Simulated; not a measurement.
## Convergence test, In$_{2}$Se$_{3}$

Method: DFT r2SCAN, scalar-relativistic, plane waves, PAW.

```xyz
5
Lattice="3.9754 0.0000 0.0000 1.9861 3.4440 0.0000 0.0164 0.0283 9.8641" Properties=species:S:1:pos:R:3 pbc="T T T"
In    2.0014    1.1738    7.9936
In    3.9765    2.2985    1.8705
Se    0.0000    0.0000    0.0000
Se    1.9886    1.1498    3.1926
Se    3.9893    2.3226    6.6715
```

| Quantity | Value |
| --- | --- |
| Γ-centred k-mesh | 10×10×4 |
| occupation rule | Gaussian smearing, 0.02 eV |
| spin treatment | unpolarised |
| valence charge of the PAW sets | In 13, Se 16 |

The atoms are held and the plane-wave cutoff is swept. Energies are extrapolated to zero smearing and count from the reference run, 850 eV. The cell isn't necessarily relaxed at this level. Pressure is positive in compression and holds a correction for the finite cutoff (Pulay stress).

Times are rough; the reference took 2.3 min on 1 thread of Intel(R) Xeon(R) 6975P-C (Granite Rapids), with other jobs on the host, peak memory 2.4 GiB.

Task: One run gave ΔE = 0.74 meV/atom and P = -0.06 GPa. Which plane-wave cutoff did it use, of 150, 200, 250, 300, 350, 380, 460, 500, 520, 600, 700?

Result: 500 eV. All runs:

| cutoff (eV) | ΔE (meV/atom) | P (GPa) | largest change of a force component (eV/Å) | gap on mesh (eV) | plane waves at Γ | wall time (s) |
| --- | --- | --- | --- | --- | --- | --- |
| 150 | 32191 | -0.45 | 2.870 | 0.038 | 543 | 15 |
| 200 | 5264 | 1.22 | 0.371 | 0.518 | 865 | 18 |
| 250 | 659 | -0.04 | 0.026 | 0.551 | 1213 | 25 |
| 300 | 51.3 | -0.02 | 0.008 | 0.541 | 1599 | 32 |
| 350 | 4.32 | -0.04 | 0.003 | 0.541 | 1975 | 45 |
| 380 | 2.78 | -0.05 | 0.002 | 0.541 | 2265 | 48 |
| 460 | 1.15 | -0.06 | 0.000 | 0.542 | 2981 | 69 |
| 500 | 0.74 | -0.06 | 0.000 | 0.542 | 3431 | 88 |
| 520 | 0.64 | -0.06 | 0.000 | 0.542 | 3683 | 68 |
| 600 | 0.47 | -0.06 | 0.000 | 0.542 | 4471 | 86 |
| 700 | 0.30 | -0.06 | 0.000 | 0.542 | 5713 | 110 |
| 850 | 0.00 | -0.06 | 0.000 | 0.542 | 7649 | 140 |